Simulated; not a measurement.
**CuO (Tenorite): the effect of functional**

The system is CuO (Tenorite).

```
Cu O
1.0
     2.31020   -1.68817    0.00000
     2.31020    1.68817    0.00000
    -0.83854    0.00000    4.98951
Cu O
2 2
Direct
  0.50000 0.00000 0.50000
  0.00000 0.50000 0.00000
  0.41840 0.58160 0.75000
  0.58160 0.41840 0.25000
```

The cell isn't the ideal one: volume scaled by 0.96.

Alike in all runs:

| Quantity | Value |
| --- | --- |
| Program | unnamed code |
| Task | single point |
| Potentials or basis | all-electron LAPW, scalar-relativistic |
| Cutoff | 418 eV (chosen from the basis error) |
| Basis error allowed | 0.002 eV/atom |
| k mesh | 10 × 10 × 5 |
| Occupations | fermi-dirac, width 0.05 eV |
| Spin | no spin polarisation |

```tsv
functional	pressure (GPa)	largest force (eV/Å)
LDA	?	?
PBEsol	5.1	0.23
r2SCAN	6.8	0.14
```

Question: What does the run with functional LDA give?

Answer: Pressure -2.1 GPa; largest force 0.34 eV/Å.

Caveats: the run has no spin polarisation.

Wall times with 4 atoms in the input: LDA single point, 41 s; PBEsol single point, 43 s; r2SCAN single point, 49 s. They ran on 2 threads of Arm Neoverse V2. Each time covers all that its run computed. The hosts were shared with other jobs. The program was a development build.
